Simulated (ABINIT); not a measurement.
# MnPt (P4/mmm) in ABINIT: convergence with pawecutdg

Aim: find how far pawecutdg must go before the results for MnPt settle, at PBE. This setting moves, with any that are tied to it; all else stays.

Program: ABINIT 10.8.3 (patched build). These are calculated values, not measurements. Logs are shortened: lines on timing, memory, paths and dates and some standing lists are left out, and cuts for length are marked. The log counts tension as positive stress, the text compression.

## (1) The crystal as given

It takes space group P4/mmm (No. 123, tetragonal). Conventional cell: a = 2.830 Å, b = 2.830 Å, c = 3.660 Å, α = 90.00°, β = 90.00°, γ = 90.00°. Around Pt (site symmetry 4/mmm) lie 8 Mn at 2.71 Å and 4 Pt at 2.83 Å. Mn (site symmetry 4/mmm) has 8 Pt at 2.71 Å and 4 Mn at 2.83 Å as nearest neighbours.

## (2) With pawecutdg 26 Ha

run.abi

```
# Pseudopotentials
pp_dirpath "./"
pseudos "Pt.GGA_PBE-JTH.xml, Mn.GGA_PBE-JTH.xml"

# Structure
acell 5.3479249327 5.3479249327 6.9163976161
rprim
     1.0000000000     0.0000000000     0.0000000000
     0.0000000000     1.0000000000     0.0000000000
     0.0000000000     0.0000000000     1.0000000000
ntypat 2
znucl 78 25
natom 2
typat 1 2
xcart
     1.4150000000     1.4150000000     1.8300000000
     0.0000000000     0.0000000000     0.0000000000 Angstrom

# Plane-wave basis
ecut 26.0
pawecutdg 26.0
pawxcdev 0

# k points
kptopt 1
ngkpt 6 6 5
nshiftk 1
shiftk 0.0 0.0 0.0

# Exchange and correlation
ixc 11

# Bands and occupations
nband 18
occopt 4
tsmear 0.1 eV

# Spin
nsppol 2
spinat
     0.0000000000     0.0000000000     0.0000000000
     0.0000000000     0.0000000000     4.0000000000

# SCF cycle
nstep 100
tolvrs 1.0e-9

# Output
iomode 3
prtwf 0
prtden 0
prteig 0
prtebands 0
enunit 1
```

Potentials or basis: JTH PAW PBE v2.0.

Command:

```console
abinit run.abi > log 2>&1
```

run.abo:

```text
.Version 10.8.3 of ABINIT
 Symmetries : space group P4/m m m (#123); Bravais tP (primitive tetrag.)
================================================================================
 Values of the parameters that define the memory need of the present run
     intxc =       0    ionmov =       0      iscf =      17    lmnmax =      18
     lnmax =       6     mgfft =      32  mpssoang =       3    mqgrid =    3001
     natom =       2  nloc_mem =       2    nspden =       2   nspinor =       1
    nsppol =       2      nsym =      16    n1xccc =       1    ntypat =       2
    occopt =       4   xclevel =       2
       mpw =        1276          nfft =       23328          nkpt =          30
 PAW method is used; the additional fine FFT grid is defined by:
   mgfftf=        32    nfftf =     23328
================================================================================
================================================================================

--------------------------------------------------------------------------------
------------- Echo of variables that govern the present computation ------------
--------------------------------------------------------------------------------
 -outvars: echo values of preprocessed input variables --------
            acell      5.3479249327E+00  5.3479249327E+00  6.9163976161E+00 Bohr
              amu      1.95080000E+02  5.49380500E+01
             ecut      2.60000000E+01 Hartree
           enunit           1
              ixc          11
         kptrlatt        6    0    0      0    6    0      0    0    5
          kptrlen      3.20875496E+01
            natom           2
            nband          18
            ngfft          27      27      32
          ngfftdg          27      27      32
             nkpt          30
           nspden           2
           nsppol           2
            nstep         100
             nsym          16
           ntypat           2
           occopt           4
        pawecutdg      2.60000000E+01 Hartree
         pawxcdev           0
           prtden           0
        prtebands           0
           prteig           0
            prtwf           0
          spgroup         123
           spinat      0.0000000000E+00  0.0000000000E+00  0.0000000000E+00
                       0.0000000000E+00  0.0000000000E+00  4.0000000000E+00
           tolvrs      1.00000000E-09
           tsmear      3.67493222E-03 Hartree
            typat      1  2
           useylm           1
           xangst      1.4149999990E+00  1.4149999990E+00  1.8299999988E+00
                       0.0000000000E+00  0.0000000000E+00  0.0000000000E+00
            xcart      2.6739624663E+00  2.6739624663E+00  3.4581988081E+00
                       0.0000000000E+00  0.0000000000E+00  0.0000000000E+00
             xred      5.0000000000E-01  5.0000000000E-01  5.0000000000E-01
                       0.0000000000E+00  0.0000000000E+00  0.0000000000E+00
            znucl       78.00000   25.00000

================================================================================

 chkinp: Checking input parameters for consistency.

================================================================================
== DATASET  1 ==================================================================

[... 142 lines left out ...]
    2       0.000000000000      0.000000000000      0.000000000000

 cartesian coordinates (angstrom) at end:
    1      1.41499999904245     1.41499999904245     1.82999999875048
    2      0.00000000000000     0.00000000000000     0.00000000000000

 cartesian forces (hartree/bohr) at end:
    1     -0.00000000000000    -0.00000000000000    -0.00000000000000
    2     -0.00000000000000    -0.00000000000000    -0.00000000000000
 frms,max,avg= 0.0000000E+00 0.0000000E+00   0.000E+00  0.000E+00  0.000E+00 h/b

 cartesian forces (eV/Angstrom) at end:
    1     -0.00000000000000    -0.00000000000000    -0.00000000000000
    2     -0.00000000000000    -0.00000000000000    -0.00000000000000
 frms,max,avg= 0.0000000E+00 0.0000000E+00   0.000E+00  0.000E+00  0.000E+00 e/A
 length scales=  5.347924932700  5.347924932700  6.916397616100 bohr
              =  2.829999998085  2.829999998085  3.659999997501 angstroms
 Fermi (or HOMO) energy (eV) =   8.59242   Average Vxc (eV)= -12.07777
 Eigenvalues (   eV  ) for nkpt=  30  k points, SPIN UP:
 kpt#   1, nband= 18, wtk=  0.00556, kpt=  0.0000  0.0000  0.0000 (reduced coord)
 -72.37631  -41.08718  -41.07298  -41.07298   -0.72076    2.55305    2.68148    5.31824
   5.31824    5.99218    6.61695    7.26567    8.13965    8.50250    8.50250   11.52274
  18.84773   19.15868
 prteigrs : prtvol=0 or 1, do not print more k-points.

 Eigenvalues (   eV  ) for nkpt=  30  k points, SPIN DOWN:
 kpt#   1, nband= 18, wtk=  0.00556, kpt=  0.0000  0.0000  0.0000 (reduced coord)
 -68.35204  -37.15770  -37.12107  -37.12107   -0.38899    3.23700    3.24301    6.24641
   6.24641    7.47171    9.10267   10.28680   11.12062   11.22305   11.22305   11.93979
  19.65124   19.65144
 prteigrs : prtvol=0 or 1, do not print more k-points.

--- !EnergyTerms
iteration_state     : {dtset: 1, }
comment             : Components of total free energy in Hartree
kinetic             :  2.04678440275564E+01
hartree             :  2.66580533608460E+01
xc                  : -6.59884301066208E+00
Ewald energy        : -9.96213018048359E+01
psp_core            :  7.80212337279289E+00
local_psp           : -7.50430147421721E+01
PAW spherical_terms : -5.53053454529425E+00
internal            : -1.31865673341769E+02
'-kT*entropy'       :  4.96115611589571E-05
total_energy        : -1.31865623730208E+02
total_energy_eV     : -3.58824641988988E+03
...

--- !EnergyTermsDC
iteration_state     : {dtset: 1, }
comment             : '"Double-counting" decomposition of free energy'
band_energy         : -1.04406058007433E+01
Ewald energy        : -9.96213018048359E+01
psp_core            :  7.80212337279289E+00
xc_dc               : -2.50761813686003E+01
PAW spherical_terms : -4.52969389096389E+00
internal            : -1.31865659492350E+02
'-kT*entropy'       :  4.96115611589571E-05
total_energy_dc     : -1.31865609880789E+02
total_energy_dc_eV  : -3.58824604302800E+03
...

--- !EnergyTermsWithPAWCore
iteration_state     : {dtset: 1, }
comment             : 'Components of total free energy, including PAW core contributions'
Total energy        : -1.95724031032727E+04
Total energy DC     : -1.95724030894233E+04
Total energy (eV)   : -5.32592220605191E+05
Total energy DC (eV): -5.32592220228329E+05
...

 Cartesian components of stress tensor (hartree/bohr^3)
  sigma(1 1)= -1.19261969E-04  sigma(3 2)=  0.00000000E+00
  sigma(2 2)= -1.19261969E-04  sigma(3 1)=  0.00000000E+00
  sigma(3 3)= -1.06001248E-04  sigma(2 1)=  0.00000000E+00

-Cartesian components of stress tensor (GPa)         [Pressure=  3.3788E+00 GPa]
- sigma(1 1)= -3.50880827E+00  sigma(3 2)=  0.00000000E+00
- sigma(2 2)= -3.50880827E+00  sigma(3 1)=  0.00000000E+00
- sigma(3 3)= -3.11866440E+00  sigma(2 1)=  0.00000000E+00

== END DATASET(S) ==============================================================
================================================================================

 -outvars: echo values of variables after computation  --------
            acell      5.3479249327E+00  5.3479249327E+00  6.9163976161E+00 Bohr
           etotal     -1.3186560988E+02
            fcart     -0.0000000000E+00 -0.0000000000E+00 -0.0000000000E+00
                      -0.0000000000E+00 -0.0000000000E+00 -0.0000000000E+00
           strten     -1.1926196898E-04 -1.1926196898E-04 -1.0600124827E-04
                       0.0000000000E+00  0.0000000000E+00  0.0000000000E+00
           xangst      1.4149999990E+00  1.4149999990E+00  1.8299999988E+00
                       0.0000000000E+00  0.0000000000E+00  0.0000000000E+00
             xred      5.0000000000E-01  5.0000000000E-01  5.0000000000E-01
                       0.0000000000E+00  0.0000000000E+00  0.0000000000E+00
 Calculation completed.
```

It took 2.4 min on 1 thread of Arm Neoverse N1, shared host; peak memory 0.14 GiB.

What came out:

```
Free energy                                           : -3588.2460 eV
Pressure                                              : 3.4 GPa
Band gap on the k mesh                                : none (metal or under the smearing width)
Net moment                                            : 4.12 μB per cell
Site moments                                          : Pt +0.37; Mn +3.58 μB
Valence electrons inside the program's atomic spheres : Pt 8.65; Mn 13.11
```

## (3) With pawecutdg 31.2

Edit run.abi of step 2 so:

```diff
@@ -20,3 +20,3 @@
 ecut 26.0
-pawecutdg 26.0
+pawecutdg 31.2
 pawxcdev 0
```

Potentials or basis: JTH PAW PBE v2.0.

Command:

```console
abinit run.abi > log 2>&1
```

Wall time 2.3 min (1 thread of Arm Neoverse N1, shared host); peak memory 0.15 GiB.

Results (log left out):

* Free energy: -3588.2459 eV
* Pressure: 3.4 GPa
* Band gap on the k mesh: none (metal or under the smearing width)
* Net moment: 4.12 μB per cell
* Site moments: Pt +0.37; Mn +3.58 μB
* Valence electrons inside the program's atomic spheres: Pt 8.65; Mn 13.09

## (4) With pawecutdg 39

Edit run.abi of step 3 so:

```diff
@@ -20,3 +20,3 @@
 ecut 26.0
-pawecutdg 31.2
+pawecutdg 39.0
 pawxcdev 0
```

Command:

```console
abinit run.abi > log 2>&1
```

It took 2.3 min on 1 thread of Arm Neoverse N1, shared host; peak memory 0.15 GiB.

It converged, with:

```yaml
Free_energy: -3588.2454 eV
Pressure: 3.4 GPa
Band_gap_on_the_k_mesh: none (metal or under the smearing width)
Net_moment: 4.12 μB per cell
Site_moments: Pt +0.37; Mn +3.59 μB
Valence_electrons_inside_the_program's_atomic_spheres: Pt 8.65; Mn 13.11
```

## (5) With pawecutdg 46.8

Edit run.abi of step 4 so:

```diff
@@ -20,3 +20,3 @@
 ecut 26.0
-pawecutdg 39.0
+pawecutdg 46.8
 pawxcdev 0
```

Command:

```console
abinit run.abi > log 2>&1
```

It took 2.3 min on 1 thread of Arm Neoverse N1, shared host; peak memory 0.16 GiB.

Results (log left out):

```
Free energy                                           : -3588.2454 eV
Pressure                                              : 3.4 GPa
Band gap on the k mesh                                : none (metal or under the smearing width)
Net moment                                            : 4.12 μB per cell
Site moments                                          : Pt +0.37; Mn +3.58 μB
Valence electrons inside the program's atomic spheres : Pt 8.65; Mn 13.10
```

## (6) With pawecutdg 57.2

Edit run.abi of step 5 so:

```diff
@@ -20,3 +20,3 @@
 ecut 26.0
-pawecutdg 46.8
+pawecutdg 57.2
 pawxcdev 0
```

Potentials or basis: JTH PAW PBE v2.0.

Command:

```console
abinit run.abi > log 2>&1
```

It took 2.6 min on 1 thread of Arm Neoverse N1, shared host; peak memory 0.17 GiB.

The run converged. Its results:

| Quantity | Value |
| --- | --- |
| Free energy | -3588.2455 eV |
| Pressure | 3.4 GPa |
| Band gap on the k mesh | none (metal or under the smearing width) |
| Net moment | 4.12 μB per cell |
| Site moments | Pt +0.37; Mn +3.58 μB |
| Valence electrons inside the program's atomic spheres | Pt 8.67; Mn 13.11 |

## (7) With pawecutdg 70.2

Edit run.abi of step 6 so:

```diff
@@ -20,3 +20,3 @@
 ecut 26.0
-pawecutdg 57.2
+pawecutdg 70.2
 pawxcdev 0
```

Command:

```console
abinit run.abi > log 2>&1
```

Run time: 2.3 min. Hardware: 1 thread of Arm Neoverse N1, shared host; peak memory 0.18 GiB.

The run converged. Its results:

* Free energy: -3588.2455 eV
* Pressure: 3.4 GPa
* Band gap on the k mesh: none (metal or under the smearing width)
* Net moment: 4.12 μB per cell
* Site moments: Pt +0.37; Mn +3.58 μB
* Valence electrons inside the program's atomic spheres: Pt 8.65; Mn 13.11

## (8) With pawecutdg 85.8

Edit run.abi of step 7 so:

```diff
@@ -20,3 +20,3 @@
 ecut 26.0
-pawecutdg 70.2
+pawecutdg 85.8
 pawxcdev 0
```

Command:

```console
abinit run.abi > log 2>&1
```

Run time: 2.5 min. Hardware: 1 thread of Arm Neoverse N1, shared host; peak memory 0.19 GiB.

It converged, with:

| Item | Value |
| --- | --- |
| Free energy | -3588.2455 eV |
| Pressure | 3.4 GPa |
| Band gap on the k mesh | none (metal or under the smearing width) |
| Net moment | 4.12 μB per cell |
| Site moments | Pt +0.37; Mn +3.58 μB |
| Valence electrons inside the program's atomic spheres | Pt 8.66; Mn 13.11 |

## (9) Result

```csv
pawecutdg,energy less the tightest run (meV/atom),SCF cycles,CPU time (s),peak memory (GiB)
26 Ha,-0.26,27,150,0.14
31.2,-0.17,26,140,0.15
39,0.04,26,140,0.15
46.8,0.04,26,140,0.16
57.2,0.02,29,160,0.17
70.2,0.00,26,140,0.18
85.8,0.00,28,150,0.19
```

Against the tightest run, the energy stays within 1 meV/atom from 26 Ha on. The tightest run that finished is the yardstick and may itself not be fully converged.

Caveats: all runs use coarse meshes.
